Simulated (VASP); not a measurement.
# AlGaP2 (P-4m2) in VASP: single point with PBE

Aim: the single point of AlGaP2 with PBE.

Program: VASP 6.6.1. These are calculated values, not measurements. Logs are shortened: lines on timing, memory, paths and dates and some standing lists are left out, and cuts for length are marked.

## Step 1: Starting point

The structure is tetragonal, space group P-4m2 (No. 115). Conventional cell: a = 3.865 Å, b = 3.865 Å, c = 5.456 Å, α = 90.00°, β = 90.00°, γ = 90.00°. Ga (site symmetry -4m2) is surrounded by 4 P at 2.37 Å. P (site symmetry 2mm) has 2 Al at 2.36 Å and 2 Ga at 2.37 Å as nearest neighbours. Al (site symmetry -4m2) is surrounded by 4 P at 2.36 Å.

The cell comes from a database or a generator and needn't be the stable form of this composition.

## Step 2: Single point, PBE

INCAR reads:

```
ALGO = Fast ; EDIFF = 1E-6
ENCUT = 500 ; GGA = PE
ISIF = 2 ; ISMEAR = 0
LASPH = True ; LCHARG = True
LELF = True ; LREAL = False
LVHAR = True ; LWAVE = False
NBANDS = 21 ; NELM = 80
PREC = Accurate ; SIGMA = 0.02
```

KPOINTS reads:

```
k-points
0
Gamma
  4 4 3
```

POSCAR reads:

```
AlGaP2
1.0
    3.8654923400      0.0000000000      0.0000000000
    0.0000000000      3.8654923400      0.0000000000
    0.0000000000      0.0000000000      5.4556078100
Ga P Al
1 2 1
Direct
    0.0000000000      0.0000000000      0.0000000000
    0.5000000000      0.0000000000      0.7496088000
    0.0000000000      0.5000000000      0.2503912000
    0.5000000000      0.5000000000      0.5000000000
```

Potentials or basis: VASP PAW PBE potentials, release 64 (Ga_d_GW, P_GW, Al_GW).

Command:

```console
cat potpaw_PBE.64/Ga_d_GW/POTCAR potpaw_PBE.64/P_GW/POTCAR potpaw_PBE.64/Al_GW/POTCAR > POTCAR
mpirun -np 1 vasp_std > vasp.out
```

OUTCAR:

```text
EDIFF = 1E-6
   ENCUT = 500
   GGA = PE
   ISIF = 2
   ISMEAR = 0
   LASPH = True
   LREAL = False
   NELM = 80
   PREC = Accurate

 ion  position               nearest neighbor table
   1  0.000  0.000  0.000-   2 2.37   3 2.37   3 2.37   2 2.37
   2  0.500  0.000  0.750-   4 2.36   4 2.36   1 2.37   1 2.37
   3  0.000  0.500  0.250-   4 2.36   4 2.36   1 2.37   1 2.37
   4  0.500  0.500  0.500-   2 2.36   3 2.36   2 2.36   3 2.36

  LATTYP: Found a simple tetragonal cell.
 ALAT       =     3.8654923400
 C/A-ratio  =     1.4113616922

  Lattice vectors:

 A1 = (   3.8654923400,   0.0000000000,   0.0000000000)
 A2 = (   0.0000000000,   3.8654923400,   0.0000000000)
 A3 = (   0.0000000000,   0.0000000000,   5.4556078100)

Analysis of symmetry for initial positions (statically):
=====================================================================
 Subroutine PRICEL returns:
 Original cell was already a primitive cell.

 Routine SETGRP: Setting up the symmetry group for a
 simple tetragonal supercell.

 Subroutine GETGRP returns: Found  8 space group operations
 (whereof  8 operations were pure point group operations)
 out of a pool of 16 trial point group operations.

The static configuration has the point symmetry D_2d.

Analysis of symmetry for dynamics (positions and initial velocities):
=====================================================================
 Subroutine PRICEL returns:
 Original cell was already a primitive cell.

 Routine SETGRP: Setting up the symmetry group for a
 simple tetragonal supercell.

 Subroutine GETGRP returns: Found  8 space group operations
 (whereof  8 operations were pure point group operations)
 out of a pool of 16 trial point group operations.

The dynamic configuration has the point symmetry D_2d.

 Subroutine INISYM returns: Found  8 space group operations
 (whereof  8 operations are pure point group operations),
 and found     1 'primitive' translations

----------------------------------------------------------------------------------------

                                     Primitive cell

  volume of cell :      81.5179

  direct lattice vectors                    reciprocal lattice vectors
     3.865492340  0.000000000  0.000000000     0.258699258  0.000000000  0.000000000
     0.000000000  3.865492340  0.000000000     0.000000000  0.258699258  0.000000000
     0.000000000  0.000000000  5.455607810     0.000000000  0.000000000  0.183297633

  length of vectors
     3.865492340  3.865492340  5.455607810     0.258699258  0.258699258  0.183297633

  position of ions in fractional coordinates (direct lattice)
     0.000000000  0.000000000  0.000000000
     0.500000000  0.000000000  0.749608800
     0.000000000  0.500000000  0.250391200
     0.500000000  0.500000000  0.500000000

  ion indices of the primitive-cell ions
   primitive index   ion index
                 1           1
                 2           2
                 3           3
                 4           4

----------------------------------------------------------------------------------------

 KPOINTS: k-points

Automatic generation of k-mesh.
 Grid dimensions read from file:
 generate k-points for:    4    4    3

 Generating k-lattice:

  Cartesian coordinates                     Fractional coordinates (reciprocal lattice)
     0.064674814  0.000000000  0.000000000     0.250000000  0.000000000  0.000000000
     0.000000000  0.064674814  0.000000000     0.000000000  0.250000000  0.000000000
     0.000000000  0.000000000  0.061099211     0.000000000  0.000000000  0.333333333

  Length of vectors
     0.064674814  0.064674814  0.061099211

  Shift w.r.t. Gamma in fractional coordinates (k-lattice)
     0.000000000  0.000000000  0.000000000

 Subroutine IBZKPT returns following result:
 ===========================================

 Found     12 irreducible k-points:

 Following reciprocal coordinates:
            Coordinates               Weight
  0.000000  0.000000  0.000000      1.000000
  0.250000  0.000000  0.000000      4.000000
  0.500000  0.000000  0.000000      2.000000
  0.250000  0.250000  0.000000      4.000000
  0.500000  0.250000  0.000000      4.000000
  0.500000  0.500000  0.000000      1.000000
  0.000000  0.000000  0.333333      2.000000
  0.250000  0.000000  0.333333      8.000000
  0.500000  0.000000  0.333333      4.000000
  0.250000  0.250000  0.333333      8.000000
  0.500000  0.250000  0.333333      8.000000
  0.500000  0.500000  0.333333      2.000000
   k-points           NKPTS =     12   k-points in BZ     NKDIM =     12   number of bands    NBANDS=     21
   number of dos      NEDOS =    301   number of ions     NIONS =      4
   total plane-waves  NPLWV =  31360
   dimension x,y,z NGX =    28 NGY =   28 NGZ =   40
   dimension x,y,z NGXF=    56 NGYF=   56 NGZF=   80
   ions per type =               1   2   1
   NGX,Y,Z   is equivalent  to a cutoff of  12.04, 12.04, 12.19 a.u.
   NGXF,Y,Z  is equivalent  to a cutoff of  24.08, 24.08, 24.38 a.u.
 SYSTEM =  unknown system
   PREC   = accura    normal or accurate (medium, high low for compatibility)
   ISTART =      0    job   : 0-new  1-cont  2-samecut
   ICHARG =      2    charge: 1-file 2-atom 10-const
   ISPIN  =      1    spin polarized calculation?
   LNONCOLLINEAR =      F non collinear calculations
   LSORBIT =      F    spin-orbit coupling
   LASPH  =      T    aspherical Exc in radial PAW
   ENCUT  =  500.0 eV  36.75 Ry    6.06 a.u.   7.05  7.05  9.95*2*pi/ulx,y,z
   NELM   =     80;   NELMIN=  2; NELMDL= -5     # of ELM steps
   EDIFF  = 0.1E-05   stopping-criterion for ELM
   LREAL  =      F    real-space projection
   EDIFFG = 0.1E-04   stopping-criterion for IOM
   NSW    =      0    number of steps for IOM
   IBRION =     -1    ionic relax: 0-MD 1-quasi-New 2-CG
   NFREE  =      0    steps in history (QN), initial steepest desc. (CG)
   ISIF   =      2    stress and relaxation
   ISYM   =      2    0-nonsym 1-usesym 2-fastsym
   POTIM  = 0.5000    time-step for ionic-motion
   TEBEG  =    0.0;   TEEND  =   0.0 temperature during run
   PSTRESS=    0.0 pullay stress
   NELECT =      26.0000    total number of electrons
   NUPDOWN=      -1.0000    fix difference up-down
   EMIN   =  10.00;   EMAX   =-10.00  energy-range for DOS
   EFERMI =   0.00;   METHOD = LEGACY
   ISMEAR =     0;   SIGMA  =   0.02  broadening in eV -4-tet -1-fermi 0-gaus
   EFERMI_NEDOS =   21; number of points for ismear=-14 and -15
   IALGO  =     68    algorithm
   IMIX   =      4    mixing-type and parameters
     AMIX     =   0.40;   BMIX     =  1.00
     AMIX_MAG =   1.60;   BMIX_MAG =  1.00
  volume/ion in A,a.u.               =      20.38       137.53
  Fermi-wavevector in a.u.,A,eV,Ry     =   1.118532  2.113719 17.022433  1.251113
  Thomas-Fermi vector in A             =   2.255164
   LORBIT       =      0    0 simple, 1 ext, 2 COOP (PROOUT), +10 PAW based schemes
   GGA     = PE    functional components
   LHFCALC =     F    Hartree Fock is set to
   AEXX    =    0.0000 exact exchange contribution
   IVDW    =     0    specifies the selected vdW correction
   LEPSILON=     F    determine dielectric tensor
   LRPA    =     F    only Hartree local field effects (RPA)
 non-spin polarized calculation
 RMM-DIIS sequential band-by-band and
 Gauss-broadening in eV      SIGMA  =   0.02
  energy-cutoff  :      500.00
  volume of cell :       81.52
 maximum number of plane-waves:      2080
   NGX = 15   NGY = 15   NGZ = 19

 number of electron      26.0000009 magnetization

 Free energy of the ion-electron system (eV)
  ---------------------------------------------------
  ext. energy  EPLUGINS =         0.00000000
  ---------------------------------------------------
  free energy    TOTEN  =       -19.38961357 eV

  energy without entropy =      -19.38961357  energy(sigma->0) =      -19.38961357

 E-fermi :   4.2040     XC(G=0):  -9.5699

 val. band max:        4.0790575272   @ k =   0.0000   0.0000   0.0000
 cond. band min:       5.6972481965   @ k =   0.5000   0.5000   0.0000
 fundamental gap:      1.6181906692
 Fermi energy:         4.2039536167

 k-point     1 :       0.0000    0.0000    0.0000
  band No.  band energies     occupation
      1     -10.3196      2.00000
      2     -10.2368      2.00000
      3     -10.2368      2.00000
      4     -10.1909      2.00000
      5     -10.1552      2.00000
      6      -7.9007      2.00000
[... 13 lines left out ...]
     20      13.2361      0.00000
     21      13.4920      0.00000

 k-point     2 :       0.2500    0.0000    0.0000
  band No.  band energies     occupation
      1     -10.3066      2.00000
      2     -10.2581      2.00000
      3     -10.2356      2.00000
      4     -10.1829      2.00000
      5     -10.1617      2.00000
      6      -7.4141      2.00000
[... 13 lines left out ...]
     20      11.7317      0.00000
     21      12.4645      0.00000

 k-point     3 :       0.5000    0.0000    0.0000
  band No.  band energies     occupation
      1     -10.3017      2.00000
      2     -10.2713      2.00000
      3     -10.2344      2.00000
      4     -10.1738      2.00000
      5     -10.1680      2.00000
      6      -6.3152      2.00000
[... 13 lines left out ...]
     20      10.3224      0.00000
     21      10.4529      0.00000
[... 169 lines left out ...]
 k-point    11 :       0.5000    0.2500    0.3333
  band No.  band energies     occupation
      1     -10.3005      2.00000
      2     -10.2797      2.00000
      3     -10.2214      2.00000
      4     -10.1769      2.00000
      5     -10.1696      2.00000
      6      -5.7985      2.00000
[... 13 lines left out ...]
     20      11.0774      0.00000
     21      11.3315      0.00000

 k-point    12 :       0.5000    0.5000    0.3333
  band No.  band energies     occupation
      1     -10.2960      2.00000
      2     -10.2960      2.00000
      3     -10.2007      2.00000
      4     -10.1855      2.00000
      5     -10.1659      2.00000
      6      -5.2026      2.00000
[... 13 lines left out ...]
     20      11.7097      0.00000
     21      12.0545      0.00000

------------------------ aborting loop because EDIFF is reached ----------------------------------------

  FORCE on cell =-STRESS in cart. coord.  units (eV):
  Direction    XX          YY          ZZ          XY          YZ          ZX
  --------------------------------------------------------------------------------------
  -------------------------------------------------------------------------------------
  Total        1.1491650      1.1491650      0.7434339      0.0000000      0.0000000     -0.0000000
  in kB       22.5860453     22.5860453     14.6116807      0.0000000      0.0000000     -0.0000000
  external PRESSURE =      19.9279238 kB  Pullay stress =       0.0000000 kB

 VOLUME and BASIS-vectors are now :
 -----------------------------------------------------------------------------
  energy-cutoff  :      500.00
  volume of cell :       81.52
      direct lattice vectors                 reciprocal lattice vectors
     3.865492340  0.000000000  0.000000000     0.258699258  0.000000000  0.000000000
     0.000000000  3.865492340  0.000000000     0.000000000  0.258699258  0.000000000
     0.000000000  0.000000000  5.455607810     0.000000000  0.000000000  0.183297633

 POSITION                                       TOTAL-FORCE (eV/Angst)
 -----------------------------------------------------------------------------------
      0.00000      0.00000      0.00000        -0.000000     -0.000000      0.000000
      1.93275      0.00000      4.08957        -0.000000      0.000000     -0.094633
      0.00000      1.93275      1.36604         0.000000      0.000000      0.094633
      1.93275      1.93275      2.72780        -0.000000      0.000000      0.000000
 -----------------------------------------------------------------------------------
    total drift:                               -0.000000      0.000000     -0.000000

  FREE ENERGIE OF THE ION-ELECTRON SYSTEM (eV)
  ---------------------------------------------------
  free  energy   TOTEN  =       -19.3896135734 eV

  energy  without entropy=      -19.3896135734  energy(sigma->0) =      -19.38961357
```

Run time: 30 s. Hardware: 1 thread of Intel Xeon Platinum 8559C (Emerald Rapids), shared host; peak memory 0.18 GiB.

Results:

* Free energy: -19.3896 eV
* Pressure: 2.0 GPa
* Largest force: 0.095 eV/Å
* Band gap on the k mesh: 1.62 eV, indirect (least direct gap 1.68 eV)

Forces on the atoms (eV/Å):
```
Ga   0.000  0.000  0.000
P    0.000  0.000 -0.095
P    0.000  0.000  0.095
Al   0.000  0.000  0.000
```

Stress tensor (GPa, compression positive):
```
2.26 0.00 0.00
0.00 2.26 0.00
0.00 0.00 1.46
```

Caveat: the cutoff is under 1.25 times the usual one of these potentials, so pressure, stress and relaxed cells hold a basis-set (Pulay) error; an odd mesh through Γ misses points on the zone boundary, where band edges often lie. PBE gaps usually lie below the measured ones, often by a third to a half.
